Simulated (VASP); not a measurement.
Runs of VASP 6.6.1 on PtSeS. Symmetry: P3m1, No. 156, trigonal system. The conventional cell has a = 3.628 Å, b = 3.628 Å, c = 6.428 Å, α = 90.00°, β = 90.00°, γ = 120.00°. Pt (site symmetry 3m) has 3 S at 2.42 Å and 3 Se at 2.50 Å as nearest neighbours. Se (site symmetry 3m) has 3 Pt at 2.50 Å as nearest neighbours. S (site symmetry 3m) is surrounded by 3 Pt at 2.42 Å. The cell comes from a database or a generator and needn't be the stable form of this composition.

```tsv
cell	gap on the mesh (eV)	pressure (GPa)	largest force (eV/Å)
biaxial strain in the a-b plane, c and atoms relaxed: -2.0 %	1.25	4.1	0.44
biaxial strain in the a-b plane, c and atoms relaxed: -1.0 %	1.18	(b)	0.17
biaxial strain in the a-b plane, c and atoms relaxed: +1.0 %	1.00	-1.2	0.03
as given	1.21	(a)	0.03
```

Alike in all rows: task single point; level PBE; potentials or basis VASP PAW PBE potentials, release 64 (Pt, Se, S); no spin polarisation; k mesh 9 × 9 × 4; cutoff (eV) 520; smearing gaussian 0.02 eV.

Task: Fill in the values left out.

Result: (a) 0.8; (b) 1.7.

Caveats: spin-orbit coupling is left out, which moves the levels of the heavy elements; an odd mesh through Γ misses points on the zone boundary, where band edges often lie; this functional lacks dispersion, which binds the layers, so the pressure and a relaxed spacing across them are unreliable.

A k mesh can miss the band edges, and the runs leave out spin-orbit coupling on Pt, Se.

Run times: 4 timed runs behind this (PBE single point; inputs of 3 atoms) needed 34 to 40 s of wall time each, on one MPI rank of Intel Xeon Platinum 8488C (Sapphire Rapids). Launch command: `mpirun -np 1 vasp_std > vasp.out`. The hosts were shared with other jobs, which can slow a run.
